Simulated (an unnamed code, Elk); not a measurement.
# SrCd: levels with and without spin–orbit coupling

```xyz
2
Lattice="4.0030 0.0000 0.0000 0.0000 4.0030 0.0000 0.0000 0.0000 4.0030" Properties=species:S:1:pos:R:3 pbc="T T T"
Sr    2.0015    2.0015    2.0015
Cd    0.0000    0.0000    0.0000
```

Atom numbers follow the list: Sr1, Cd2.

Conventional cell: a = 4.003 Å, b = 4.003 Å, c = 4.003 Å, α = 90.00°, β = 90.00°, γ = 90.00°. Around Sr (atom 1) lie 8 Cd at 3.47 Å. Cd (atom 2) has 8 Sr at 3.47 Å as nearest neighbours.

The cell is COD entry 2310286, as deposited and not checked against the literature; nothing was relaxed.

All numbers are computed: DFT, PBE, all-electron APW+lo, Dirac cores, scalar-relativistic bands (Elk 11.2.3 with local patches); DFT, PBE, all-electron APW+lo, Dirac cores, scalar-relativistic bands with second-variational spin-orbit coupling (Elk 11.2.3 with local patches).

Settings: a Γ-centred 7×7×7 k mesh, Fermi–Dirac smearing of 0.0544 eV, R·Kmax = 8 on the mean sphere radius, lmax = 10, no spin polarisation; local orbitals for empty d or f shells were added to the species files; the unnamed code's LAPW agrees with Elk's plain run of this crystal in finding no gap (where the two part, Elk's levels and gaps are left out).

Levels between -6 and 4 eV, each run counted from its own valence-band top where it has a gap, else its Fermi level. Scalar levels are listed once for both spins; with the coupling every spinor state is counted. Levels near the edges of the range can cross them.

(1) At Γ (0.000, 0.000, 0.000) the scalar-relativistic levels are -5.77, 1.39 (×2). What are they with spin–orbit coupling?

(2) At R (0.500, 0.500, 0.500) the scalar-relativistic levels are -0.75 (×3), -0.72. What are they with spin–orbit coupling?

(3) At X (0.000, 0.500, 0.000) the scalar-relativistic levels are -3.56, -2.38, 1.78, 2.29 (×2). What are they with spin–orbit coupling?

## Answers

(1) -5.77 (×2), 1.39 (×4), 3.76 (×2).

(2) -0.85 (×2), -0.72 (×2), -0.69 (×4).

(3) -3.56 (×2), -2.38 (×2), 1.78 (×2), 2.23 (×2), 2.35 (×2).

Wall times with 2 atoms in the input: unnamed code, 27 s on one thread (processor not recorded). Each time covers all that its run computed. Some hosts were shared with other jobs. The unnamed code was a development build.
